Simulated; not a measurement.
## NaTiO2 under changes of volume

One of the cells (10.613 Å³/atom); the others are scaled copies at fixed shape and fractional positions:

```xyz
4
Lattice="1.5066 0.8698 5.3990 -1.5066 0.8698 5.3990 0.0000 -1.7397 5.3990" Properties=species:S:1:pos:R:3 pbc="T T T"
Ti    0.0000    0.0000    8.0986
Na    0.0000    0.0000    0.0000
O     0.0000    0.0000    3.8257
O     0.0000    0.0000   12.3714
```

The cell comes from a database or a generator and needn't be the stable form of this composition.

| Property | Result |
| --- | --- |
| Program | unnamed code |
| Functional | LDA |
| Potentials or basis | all-electron LAPW, scalar-relativistic |
| Cutoff | 338 eV (chosen from the basis error) |
| Basis error allowed | 0.002 eV/atom |
| k mesh | 10 × 10 × 10 |
| Occupations | fermi-dirac, width 0.05 eV |
| Spin | no spin polarisation |

```tsv
volume (Å³/atom)	energy over the lowest point (meV/atom)	pressure (GPa)	largest force (eV/Å)
9.976	0.00	0.7	0.413
10.188	1.69	-3.1	0.193
10.401	8.19	-6.5	0.011
10.613	18.98	-9.6	0.199
10.825	33.60	-12.3	0.373
11.038	?	?	?
11.250	72.73	-16.9	0.682
```

**Question.** What does the run at 11.038 Å³/atom give?

**Answer.** Energy over the lowest point 51.64 meV/atom; pressure -14.8 GPa; largest force 0.534 eV/Å.

Worked out: A Birch-Murnaghan fit of order 3 (a polynomial in V^(-2/3)) to the other rows has its minimum at 10.01 Å³/atom with B0 = V·E''(V) = 189 GPa and B' = 4.5 at fixed shape and positions, which overstates the stiffness. It gives 51.69 meV/atom at 11.038 Å³/atom, against the run's 51.64, and -dE/dV = -14.8 GPa, against -14.8.

Energies are extrapolated to zero smearing.

Caveats: an odd number of electrons without spin polarisation forces a metal; a magnetic or distorted state may lie lower.

The runs don't all hold the same shells in valence.

Timing: 7 timed runs behind this (LDA single point; inputs of 4 atoms) took 25 to 33 s of wall time each (median 30 s), on 2 threads of AMD EPYC 7R43 (Zen 3). Launch command: `dft run input.yaml --threads 2 --pin off --max-ram 8192MiB --backend cpu --events-out ev --progress --plain --runs-dir out`. The hosts were shared, so the times are rough. The program was a development build.
